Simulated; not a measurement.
## Structures of TlBi₂: which is lowest?

Plane-wave DFT with scalar-relativistic PAW potentials, cutoff 420 eV, Γ-centred meshes chosen by cell and gap, Gaussian smearing with energies taken to zero width. Every cell was relaxed (cell and atoms) in a run of its own, within the symmetry of its start. Functional: PBE.

Relaxed structures (starts from databases or built by putting these elements on another compound's sites):
A. P6/mmm, 3 atoms in the computed cell, a = 5.765 Å, c = 3.395 Å; sites (symmetry × multiplicity) Tl 6/mmm × 1, Bi -6m2 × 2; start: database
B. I4/mmm, 3 atoms in the computed cell, a = 5.627 Å, c = 6.833 Å; sites (symmetry × multiplicity) Tl 4/mmm × 2, Bi -4m2 × 4; start: built

Question: Rank them by energy. Could pressure change the order?

Answer:
| structure | group | E − E(lowest) (meV/atom) | V (Å³/atom) | gap on mesh (eV) |
| --- | --- | --- | --- | --- |
| A | P6/mmm | 0.0 | 32.58 | 0.00 |
| B | I4/mmm | 267 | 36.06 | 0.00 |

A is lowest, 267 meV/atom under B. The lowest is also the densest of these, so pressure wouldn't bring one of the others in at first order. Other structures may lie lower than all of these, and vibrations aren't counted.

Spin-orbit coupling is left out, which matters for the bands of heavy elements. For Tl, Pb and Bi spin-orbit coupling shifts energies too.

Cost: of two timed runs behind this (PBE cell relaxation; inputs of 3 atoms), the shorter took 27 s of wall time and the longer 90 s, on 1 to 2 threads of Arm Neoverse V2. Launch command of the longer: `dft run input.yaml --threads 1 --pin off --max-ram 2560MiB --backend cpu --events-out ev --progress --plain --runs-dir out`. The hosts were shared with other jobs. The program was a development build.
